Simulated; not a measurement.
The cell is SrC2 (C2/c) from a database structure; cell and atoms were relaxed with r2SCAN. Space group C2/c (No. 15), monoclinic; a = 7.042 Å, b = 4.450 Å, c = 7.723 Å, β = 107.2° in the conventional setting, 19.26 Å³ an atom. Sr is surrounded by 8 C at 2.76–2.99 Å; C is surrounded by 1 C at 1.25 Å and 4 Sr at 2.76–2.99 Å.

```cif
data_structure
_symmetry_space_group_name_H-M 'C2/c'
_symmetry_Int_Tables_number 15
_cell_length_a 7.0415
_cell_length_b 4.4496
_cell_length_c 7.7229
_cell_angle_alpha 90.000
_cell_angle_beta 107.245
_cell_angle_gamma 90.000
_cell_volume 231.10
loop_
_atom_site_label
_atom_site_type_symbol
_atom_site_symmetry_multiplicity
_atom_site_Wyckoff_symbol
_atom_site_fract_x
_atom_site_fract_y
_atom_site_fract_z
_atom_site_occupancy
Sr1 Sr 4 e 0.00000 0.82078 0.75000 1
C1 C 8 f 0.77833 0.35401 0.55629 1
```

The questions ask for values computed with a plane-wave code on this geometry. Calculated for a static, non-magnetic cell.

Problem. Is there a gap with PBE, and of what kind?

Solution. The PBE gap is indirect, 2.20 eV (Γ–C (0.60 of the way from Γ) to Y₂), below the direct gap of 2.50 eV at Y₂.

Problem. How does the gap change from PBE to r2SCAN (8×8×4)?

Solution. r2SCAN gives an indirect gap of 2.53 eV, from Γ–C (0.58 of the way from Γ) to Y₂; the least direct gap is 2.85 eV at Y₂. The gap differs by +0.34 eV from PBE's.

Problem. How does the gap change from PBE to HSE06 (4×4×2)?

Solution. HSE06 gives an indirect gap of 3.48 eV, from Γ–C (0.58 of the way from Γ) to Y₂; the least direct gap is 3.82 eV at Y₂. The gap differs by +1.28 eV from PBE's.

Problem. Estimate the gap with DDH-PBE0 on 4×4×2.

Solution. DDH-PBE0 gives an indirect gap of 4.49 eV, from Γ–C (0.58 of the way from Γ) to Y₂; the least direct gap is 4.85 eV at Y₂. The share of exact exchange is 0.283. The gap differs by +2.29 eV from PBE's.

Problem. Roughly how does the cost of the DDH-PBE0 run (4×4×2) compare with r2SCAN's (8×8×4)?

Solution. About 5 times as much (4 core-minutes against 40 core-seconds, on 4 threads of Arm Neoverse V1, with other jobs on the host).

Problem. Relaxed again with PBEsol, is the cell stable at the zone centre, and where do its optical modes lie?

Solution. The zone-centre optical frequencies run from 54 to 1874 cm⁻¹, none imaginary (the rest of the zone wasn't tested). The long-range field leaves the highest mode where it is.

Problem. What do these levels agree on?

Solution. r2SCAN covers 26 % of the step from PBE to HSE06, while HSE06 needs about 3 times r2SCAN's rough cost (on a coarser mesh). All these functionals give a gap of the same kind, indirect.

Where an edge lies off the special points, it is a point of the mesh or the k point where a search put PBE's edge or least direct gap, reused for the other functionals, whose own edges may lie a little apart; PBE's own value is read along its path and can be a few hundredths of an eV high.

Run but not listed, since they were read on a mesh alone, on too coarse a mesh, or into states of the vacuum: LC-ωPBE.
